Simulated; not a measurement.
SiH3Cl on a (100) slab of AlN (P6_3mc (No. 186)), 6 planes, outer planes AlN (top) and AlN (bottom), 1 a cell of 61.9 Å², relaxed and still whole (its atoms last):

```yaml
crystal:
  lattice:
    - [6.21883, 0.00000, 0.00000]
    - [0.00000, 9.95757, 0.00000]
    - [0.00000, 0.00000, 26.37348]
  atoms:
    - { symbol: Al, position: [0.50000, 0.99922, 0.30334] }
    - { symbol: Al, position: [0.50000, 0.49922, 0.30334] }
    - { symbol: Al, position: [0.00000, 0.99922, 0.30334] }
    - { symbol: Al, position: [0.00000, 0.49922, 0.30334] }
    - { symbol: N, position: [0.50000, 0.30828, 0.30334] }
    - { symbol: N, position: [0.50000, 0.80828, 0.30334] }
    - { symbol: N, position: [0.00000, 0.30828, 0.30334] }
    - { symbol: N, position: [0.00000, 0.80828, 0.30334] }
    - { symbol: Al, position: [0.75000, 0.24922, 0.33737] }
    - { symbol: Al, position: [0.75000, 0.74922, 0.33737] }
    - { symbol: Al, position: [0.25000, 0.24922, 0.33737] }
    - { symbol: Al, position: [0.25000, 0.74922, 0.33737] }
    - { symbol: N, position: [0.75000, 0.05828, 0.33737] }
    - { symbol: N, position: [0.75000, 0.55828, 0.33737] }
    - { symbol: N, position: [0.25000, 0.05828, 0.33737] }
    - { symbol: N, position: [0.25000, 0.55828, 0.33737] }
    - { symbol: Al, position: [0.75000, 0.99922, 0.40544] }
    - { symbol: Al, position: [0.75000, 0.49922, 0.40544] }
    - { symbol: Al, position: [0.25000, 0.99922, 0.40544] }
    - { symbol: Al, position: [0.25000, 0.49922, 0.40544] }
    - { symbol: N, position: [0.75000, 0.30828, 0.40544] }
    - { symbol: N, position: [0.75000, 0.80828, 0.40544] }
    - { symbol: N, position: [0.25000, 0.30828, 0.40544] }
    - { symbol: N, position: [0.25000, 0.80828, 0.40544] }
    - { symbol: Al, position: [0.00006, 0.24846, 0.43745] }
    - { symbol: Al, position: [0.99944, 0.74833, 0.43786] }
    - { symbol: Al, position: [0.49993, 0.24828, 0.43750] }
    - { symbol: Al, position: [0.50071, 0.74855, 0.43804] }
    - { symbol: N, position: [0.00013, 0.05833, 0.43851] }
    - { symbol: N, position: [0.00015, 0.55805, 0.43836] }
    - { symbol: N, position: [0.49984, 0.05804, 0.43870] }
    - { symbol: N, position: [0.49976, 0.55823, 0.43844] }
    - { symbol: Al, position: [0.99957, 0.00197, 0.50974] }
    - { symbol: Al, position: [0.99960, 0.50236, 0.50976] }
    - { symbol: Al, position: [0.50040, 0.00188, 0.51022] }
    - { symbol: Al, position: [0.50009, 0.50251, 0.50988] }
    - { symbol: N, position: [0.00059, 0.31137, 0.50725] }
    - { symbol: N, position: [0.99930, 0.81093, 0.50745] }
    - { symbol: N, position: [0.49929, 0.31139, 0.50731] }
    - { symbol: N, position: [0.50178, 0.81091, 0.50820] }
    - { symbol: Al, position: [0.24988, 0.23628, 0.53115] }
    - { symbol: Al, position: [0.24999, 0.73633, 0.53161] }
    - { symbol: Al, position: [0.75002, 0.23752, 0.53109] }
    - { symbol: Al, position: [0.75146, 0.73653, 0.53427] }
    - { symbol: N, position: [0.24951, 0.05989, 0.54036] }
    - { symbol: N, position: [0.24954, 0.55953, 0.54001] }
    - { symbol: N, position: [0.75041, 0.06136, 0.53981] }
    - { symbol: N, position: [0.74998, 0.55843, 0.53956] }
    - { symbol: Si, position: [0.10328, 0.82560, 0.64917] }
    - { symbol: Cl, position: [0.77666, 0.81307, 0.63022] }
    - { symbol: H, position: [0.23068, 0.83975, 0.60131] }
    - { symbol: H, position: [0.16028, 0.70114, 0.67703] }
    - { symbol: H, position: [0.12908, 0.94946, 0.67986] }
```

All numbers below come from DFT PBE+D3(BJ), scalar-relativistic, plane waves, PAW. Cutoff 420 eV; k points 3×2×1 on the computed 53-atom cell (Γ-centred); Gaussian smearing, width 0.05 eV; no spin polarisation. A dipole correction removes the field between periodic images along c.

It binds with 0.72 eV a molecule against the clean slab and the free molecule (no zero-point or thermal terms); its shortest contact is H–Al 2.11 Å. Take first-order desorption with no barrier to adsorption, no reaction on the face and an assumed prefactor of 10^13 s⁻¹.

(1) How long does a molecule stay at 400 K?

(2) Where does its peak lie in a desorption experiment heated at 2 K/s?

(3) Another start (heteroatom down) ends as Cl + SiH3 with E_ads = -3.48 eV (negative is bound). What does this add?

The clean reference is an ideal cut relaxed in this small cell. Real faces with dangling bonds reconstruct or are passivated, and a lower clean face would weaken the binding, shorten τ and lower T_p.

Results:

(1) τ = ν⁻¹·exp(E/k_BT) with k_BT = 0.0345 eV: E/k_BT = 20.9, so τ ≈ 1×10^-4 s. At about one hit a site a second (10⁻⁶ mbar) the coverage is near τ × 1 s⁻¹, so a layer needs roughly 8×10^-3 mbar.

(2) The peak obeys E/(k_B·T_p²) = (ν/β)·exp(−E/k_BT_p). Solving gives T_p ≈ 266 K (E/k_BT_p = 31.4). An error of 0.1 eV in E moves it by about 37 K, and larger molecules have larger prefactors, which lowers it.

(3) The reacted state lies 2.76 eV below the whole molecule, and a relaxation reached it with no barrier from that start. The whole molecule may then be a precursor, and τ and T_p above hold only if it doesn't react first.

Wall time of the runs, where recorded: PBE+D3(BJ) cell relaxation (4 atoms), 12 s on 2 threads; PBE+D3(BJ) single point (3 runs, 5 to 53 atoms), 3.6 to 33 s each on 4 threads; PBE+D3(BJ) relaxation (5 runs, 5 to 53 atoms), 32 s to 34 min each on 4 threads. They ran on various AMD EPYC, Arm Neoverse and Intel Xeon processors. Launch command of the longest: `dft run input.yaml --threads 4 --pin off --max-ram 12288MiB --backend cpu --events-out ev --progress --plain --runs-dir out`. This isn't a like-for-like benchmark. The hosts were shared, so the times are rough. The program was a development build.
